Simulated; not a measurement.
Crystal: NbTe2.

```xyz
3
Lattice="3.7205 0.0000 0.0000 -1.8602 3.2220 0.0000 0.0000 0.0000 7.1483" Properties=species:S:1:pos:R:3 pbc="T T T"
Te    0.0000    2.1480    1.8183
Te    1.8602    1.0740    5.3300
Nb    0.0000    0.0000    0.0000
```

Measurements of this composition are mostly on another form, of space group No. 12.

- Program: an electronic-structure code
- Task: relaxation of cell and atoms
- Functional: r2SCAN
- Potentials or basis: built-in PAW
- Cutoff: 500 eV (not typed: the program's choice for these potentials)
- k mesh: 8 × 8 × 4
- Occupations: fermi-dirac, width 0.05 eV
- Spin: no spin polarisation
- Hubbard terms: Nb d U = 4 eV

At the start: volume 28.56 Å³/atom.

Question: Where does the relaxation end?

Answer: It ends after 5 steps and the volume is 29.47 Å³/atom (+3.2 %); space group P-3m1 (No. 164, to 0.05 Å).

The path:
```
step  energy change (eV)  largest force (eV/Å)  volume (Å³)
   1              0.0000                0.0663        85.69
   2             -0.0091                0.0424        88.01
   3             -0.0093                0.0159        88.37
   4             -0.0093                0.0006        88.40
   5             -0.0099                0.0006        88.40
```

Final structure:
```xyz
3
Lattice="3.7751 0.0000 0.0000 -1.8876 3.2693 0.0000 0.0000 0.0000 7.1624" Properties=species:S:1:pos:R:3 pbc="T T T"
Te    0.0000    2.1796    1.7909
Te    1.8876    1.0898    5.3715
Nb    0.0000    0.0000    0.0000
```

Caveat: the plane-wave basis is chosen anew once the cell has moved, so the energies of steps on either side of that aren't comparable; U without spin polarisation on a metal has little footing; the PAW data sets come from PBE, with cores solved anew for the run's functional, which leaves a small shift of forces and pressure; the U is typed as a test and isn't derived for this compound.

Timing: the r2SCAN+U cell relaxation behind this (3 atoms in its input) needed 58 s of wall time on 2 threads of Arm Neoverse V1, with a peak memory of 0.66 GiB. The command was `dft run input.yaml --threads 2 --pin off --max-ram 5632MiB --backend cpu --events-out ev --progress --plain --runs-dir out`. The host was shared, so the time is rough. The program was a development build.
